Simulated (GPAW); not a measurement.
# In2Au (Fm-3m) in GPAW: single point with LDA

Aim: the single point of In2Au with LDA.

Program: GPAW 26.7.0. These are calculated values, not measurements. Logs are shortened: lines on timing, memory, paths and dates and some standing lists are left out, and cuts for length are marked. The log counts tension as positive stress, the text compression.

## (1) The crystal as given

The structure is cubic, space group Fm-3m (No. 225). Conventional cell: a = 6.502 Å, b = 6.502 Å, c = 6.502 Å, α = 90.00°, β = 90.00°, γ = 90.00°. Around Au (site symmetry m-3m) lie 8 In at 2.82 Å. In (site symmetry -43m) is surrounded by 4 Au at 2.82 Å.

## (2) Single point, LDA

File run.py:

```python
from ase.dft.bandgap import bandgap
from ase.io import write
from ase.spacegroup import crystal
from ase.units import GPa
from gpaw import GPAW, PW

# Au 4a
# In 8c
atoms = crystal(['Au', 'In'],
                basis=[[0.0, 0.0, 0.0],
                       [0.25, 0.25, 0.75]],
                spacegroup=225, setting=1,  # Fm-3m
                cellpar=[6.502, 6.502, 6.502, 90.0, 90.0, 90.0],
                primitive_cell=True)

calc = GPAW(mode=PW(450),
            xc='LDA',
            kpts={'size': (6, 6, 6), 'gamma': True},
            occupations={'name': 'fermi-dirac', 'width': 0.05},
            nbands=32,
            maxiter=120,
            txt='gpaw.txt')
atoms.calc = calc
energy = atoms.get_potential_energy()
forces = atoms.get_forces()
stress = atoms.get_stress()
calc.write('gs.gpw')
write('result.traj', atoms)
print(f'Energy: {energy:.6f} eV')
print('Forces (eV/A):')
print(forces.round(4))
print('Stress (GPa):', (stress / GPa).round(3))
print('Fermi level:', round(calc.get_fermi_level(), 4), 'eV')
print(f'Gap: {bandgap(calc)[0]:.4f} eV, direct: {bandgap(calc, direct=True)[0]:.4f} eV')
```

Potentials or basis: the program's PAW data sets (release 1.2.1) made for this functional, pw.

Started as:

```console
OMP_NUM_THREADS=1 python run.py
```

gpaw.txt:

```text
__  _  _
 | _ |_)|_||  |
 |__||  | ||/\| - 26.7.0

Input parameters:
  mode=PW(ecut=450.00000000000006),
  kpts=MonkhorstPack(size=(6, 6, 6), gamma=True),
  maxiter=120,
  nbands=32,
  occupations=Occupations(name='fermi-dirac', width=0.05),
  xc=XC(name='LDA')

Diagonalizing LCAO Hamiltonian
Converting LCAO to pw mode

                      In

            In

       Au

Atoms  # Å, Bohr magnetons
|   | symbol |        x |        y |        z |    initial magnetic moments |
|---|--------|----------|----------|----------|-----------------------------|
| 0 |     Au | 0.000000 | 0.000000 | 0.000000 | ( 0.0000,  0.0000,  0.0000) |
| 1 |     In | 4.876500 | 4.876500 | 4.876500 | ( 0.0000,  0.0000,  0.0000) |
| 2 |     In | 1.625500 | 1.625500 | 1.625500 | ( 0.0000,  0.0000,  0.0000) |

Unit cell  # Å
| periodic |        x |        y |        z |  lengths |    angles |
|----------|----------|----------|----------|----------|-----------|
|      yes | 0.000000 | 3.251000 | 3.251000 | 4.597608 | 60.000000 |
|      yes | 3.251000 | 0.000000 | 3.251000 | 4.597608 | 60.000000 |
|      yes | 3.251000 | 3.251000 | 0.000000 | 4.597608 | 60.000000 |

Number of symmetries: 48
Symmetry operations  # r_c * U_cc + t_c -> r_c
|    | kind |            matrix            |
|----|------|------------------------------|
|  0 |  σ   |  1, 0, 0,  1, 0,-1,  1,-1, 0 |
|  1 |  C2  |  1, 0, 0,  1,-1, 0,  1, 0,-1 |
|  2 |  E   |  1, 0, 0,  0, 1, 0,  0, 0, 1 |
|  3 |  σ   |  1, 0, 0,  0, 0, 1,  0, 1, 0 |
|  4 |  C4  |  1, 0,-1,  1, 0, 0,  1,-1, 0 |
|  5 |  S6  |  1, 0,-1,  1,-1, 0,  1, 0, 0 |
|  6 |  σ   |  1, 0,-1,  0, 1,-1,  0, 0,-1 |
|  7 |  C3  |  1, 0,-1,  0, 0,-1,  0, 1,-1 |
|  8 |  S6  |  1,-1, 0,  1, 0, 0,  1, 0,-1 |
|  9 |  C4  |  1,-1, 0,  1, 0,-1,  1, 0, 0 |
| 10 |  C3  |  1,-1, 0,  0,-1, 1,  0,-1, 0 |
| 11 |  σ   |  1,-1, 0,  0,-1, 0,  0,-1, 1 |
| 12 |  σ   |  0, 1, 0,  1, 0, 0,  0, 0, 1 |
| 13 |  C4  |  0, 1, 0,  0, 1,-1, -1, 1, 0 |
| 14 |  C3  |  0, 1, 0,  0, 0, 1,  1, 0, 0 |
| 15 |  S6  |  0, 1, 0, -1, 1, 0,  0, 1,-1 |
| 16 |  C2  |  0, 1,-1,  1, 0,-1,  0, 0,-1 |
| 17 |  σ   |  0, 1,-1,  0, 1, 0, -1, 1, 0 |
| 18 |  S4  |  0, 1,-1,  0, 0,-1,  1, 0,-1 |
| 19 |  C4  |  0, 1,-1, -1, 1, 0,  0, 1, 0 |
| 20 |  C3  |  0, 0, 1,  1, 0, 0,  0, 1, 0 |
| 21 |  σ   |  0, 0, 1,  0, 1, 0,  1, 0, 0 |
| 22 |  S6  |  0, 0, 1,  0,-1, 1, -1, 0, 1 |
| 23 |  C4  |  0, 0, 1, -1, 0, 1,  0,-1, 1 |
| 24 |  S4  |  0, 0,-1,  1, 0,-1,  0, 1,-1 |
| 25 |  C3  |  0, 0,-1,  0, 1,-1,  1, 0,-1 |
| 26 |  C2  |  0, 0,-1,  0,-1, 0, -1, 0, 0 |
| 27 |  S6  |  0, 0,-1, -1, 0, 0,  0,-1, 0 |
| 28 |  S4  |  0,-1, 1,  1,-1, 0,  0,-1, 0 |
| 29 |  C4  |  0,-1, 1,  0, 0, 1, -1, 0, 1 |
| 30 |  C2  |  0,-1, 1,  0,-1, 0,  1,-1, 0 |
| 31 |  σ   |  0,-1, 1, -1, 0, 1,  0, 0, 1 |
| 32 |  C3  |  0,-1, 0,  1,-1, 0,  0,-1, 1 |
| 33 |  S6  |  0,-1, 0,  0, 0,-1, -1, 0, 0 |
| 34 |  S4  |  0,-1, 0,  0,-1, 1,  1,-1, 0 |
| 35 |  C2  |  0,-1, 0, -1, 0, 0,  0, 0,-1 |
| 36 |  C2  | -1, 1, 0,  0, 1, 0,  0, 1,-1 |
| 37 |  S6  | -1, 1, 0,  0, 1,-1,  0, 1, 0 |
| 38 |  S4  | -1, 1, 0, -1, 0, 1, -1, 0, 0 |
| 39 |  C3  | -1, 1, 0, -1, 0, 0, -1, 0, 1 |
| 40 |  S6  | -1, 0, 1,  0, 0, 1,  0,-1, 1 |
| 41 |  C2  | -1, 0, 1,  0,-1, 1,  0, 0, 1 |
| 42 |  C3  | -1, 0, 1, -1, 1, 0, -1, 0, 0 |
| 43 |  S4  | -1, 0, 1, -1, 0, 0, -1, 1, 0 |
| 44 |  C2  | -1, 0, 0,  0, 0,-1,  0,-1, 0 |
| 45 |  i   | -1, 0, 0,  0,-1, 0,  0, 0,-1 |
| 46 |  σ   | -1, 0, 0, -1, 1, 0, -1, 0, 1 |
| 47 |  C2  | -1, 0, 0, -1, 0, 1, -1, 1, 0 |

BZ-sampling:
  Number of BZ points: 216
  Number of IBZ points: 16
[... 64 lines left out ...]
    |    p |        |      26.323 |    1.323 |
    |    d |        |      20.082 |    1.323 |

    Using partial waves for Au as LCAO basis

  In:
    name:    Indium
    Z:       49.0
    valence: 13
    core:    36
    charge:  0.0  # [|e|]
    compensation charges:
      type: gauss
      rc: 0.36  # [Å]
      lmax: 2
    cutoffs:
      filter: 2.09  # [Å]
      core: 2.48  # [Å]
    projectors
    | kind |    occ | energy [eV] | rcut [Å] |
    |------|--------|-------------|----------|
    |   5s |  2.000 |      -8.474 |    1.185 |
    |   5p |  1.000 |      -2.700 |    1.244 |
    |   4d | 10.000 |     -18.723 |    1.148 |
    |    s |        |      18.738 |    1.185 |
    |    p |        |      24.512 |    1.244 |
    |    d |        |       8.489 |    1.148 |

    Using partial waves for In as LCAO basis

Reference energy: -835982.153779  # eV

eigensolver:
  PPCG
  Converge bands: occupied
  niter=2

density mixing:
  MSR1-Mixer
  Pratt-step length: 0.05
  Maximum mixing coefficient: 0.75
  Old densities: 10
  SVD Regularization: 0.005
  Good broyden scale: 1.0
  Trust region scale: 1.0
  Backstep threshold: 4.0
  History deletion threshold: 6.0
  Fourier metric: weight=20.0, sigma=0.015

occupation numbers:
  Fermi-Dirac:
    width: 0.0500  # eV

poisson solver:
  ecut: 3600.0000000000005  # eV

xc functional:
  name: None

convergence criteria:
- Maximum [total energy] change in last 3 cyles: 0.0005 eV / valence electron
- Maximum integral of absolute [dens]ity change: 0.0001 electrons / valence electron
- Maximum integral of absolute [eigenst]ate change: 4e-08 eV^2 / valence electron
maximum number of iterations: 120

SCF iterations
|iter     | |      energy | eigst |  dens |
|---------|-|-------------|-------|-------|
|iter:   1| |  -13.017803 | -0.20 |       |
|iter:   2| |  -12.751994 | -2.11 | -1.18 |
|iter:   3| |  -12.091339 | -1.79 | -1.24 |
|iter:   4| |  -12.057839 | -3.24 | -1.73 |
|iter:   5| |  -12.049479 | -3.79 | -2.06 |
|iter:   6| |  -12.049273c| -5.31 | -2.83 |
|iter:   7| |  -12.049258c| -5.85 | -3.30 |
|iter:   8| |  -12.049258c| -7.87c| -4.58c|

Converged in 8 steps
Energy contributions relative to reference atoms: (reference = -835982.153779)

Energy contributions:
  Kinetic:          10.976400
  Coulomb:         -10.437633
  Zero:              0.547839
  External:          0.000000
  Xc:              -13.128335
  Entropy:          -0.015058
  Spinorbit:         0.000000
  ----------------------------
  Free energy:     -12.056787
  Extrapolated:    -12.049258

dipole moment: (-22.761024, -22.761024, -22.761024)  # |e|*Ang

Fermi level: 7.442
Eigenvalues  # (at kpt = [0.000, 0.000, 0.000])
| band index |      eig [eV] | occ [0-2] |
|------------|---------------|-----------|
|          0 |        -7.231 |     2.000 |
|        ... |               |           |
|          8 |        -6.574 |     2.000 |
|          9 |        -6.574 |     2.000 |
|         10 |        -2.560 |     2.000 |
|         11 |         1.854 |     2.000 |
|         12 |         1.854 |     2.000 |
|         13 |         1.854 |     2.000 |
[... 8 lines left out ...]
|         22 |        11.254 |     0.000 |
|         23 |        11.633 |     0.000 |
|        ... |               |           |
|         31 |        25.225 |     0.000 |

No gap
No difference between direct/indirect transitions

Forces  # eV/Ang
|       x |        y |        z |
|---------|----------|----------|
| 0.00000 |  0.00000 |  0.00000 |  # Au   0
| 0.00000 | -0.00000 |  0.00000 |  # In   1
| 0.00000 | -0.00000 | -0.00000 |  # In   2

Stress tensor  # eV/Ang^3
|        x |         y |         z |
|----------|-----------|-----------|
| 0.018841 |  0.000000 |  0.000000 |
| 0.000000 |  0.018841 | -0.000000 |
| 0.000000 | -0.000000 |  0.018841 |

# Writing to gs.gpw (mode='')
```

Run time: 17 s. Hardware: 1 thread of Arm Neoverse V1, shared host; peak memory 0.16 GiB.

Results:

```
Free energy            : -12.0568 eV
Pressure               : -3.0 GPa
Band gap on the k mesh : none (metal or under the smearing width)
```

Levels at points of the mesh, in eV from the Fermi level:
```
           k point  band 15  band 16  band 17  band 18  band 19  band 20  band 21  band 22
(0.00, 0.00, 0.00)    -4.71    -4.71     0.25     3.12     3.12     3.12     3.81     3.81
(0.50, 0.50, 0.00)    -4.89    -4.75    -4.19    -1.86    -1.86    -0.26     2.51     8.98
(0.50, 0.50, 0.50)    -4.73    -4.73    -4.61     0.91     0.91     1.75     2.83     3.68
```

Caveat: with these Cu and Au data sets, volumes or pressures lay over 1.5 % or 2 GPa off other programs in two to four cells of ten; the cutoff is short for stress and forces, so pressures can be off by a GPa or more.
